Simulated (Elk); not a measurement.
The system is MgBr2.

```
Br Mg
1.0
     3.81000    0.00000    0.00000
    -1.90500    3.29956    0.00000
     0.00000    0.00000    6.26000
Br Mg
2 1
Cartesian
  1.9050 1.0999 4.6950
  0.0000 2.1997 1.5650
  0.0000 0.0000 0.0000
```

Base run:

```yaml
Program: Elk 11.2.3 (patched build)
Functional: TB-mBJ
Potentials_or_basis: APW+lo
rgkmax: 8
k_mesh: 8 × 8 × 5
Occupations: fermi-dirac, width 0.05 eV
Spin: no spin polarisation
```

Its results: band gap on the k mesh 6.08 eV, direct.

**Question.** The run is repeated on the same cell with these changes: functional from TB-mBJ to LDA. What comes out?

**Answer.** Band gap on the k mesh 3.94 eV, direct.

Caveats: this is a model potential without an energy functional, so only levels have meaning (some runs).

Run times: of two timed runs behind this (inputs of 3 atoms), the shorter took 82 s of wall time and the longer 12 min, on 4 threads of Intel Xeon at 2.5 GHz (Skylake/Cascade Lake). The hosts were shared with other jobs.
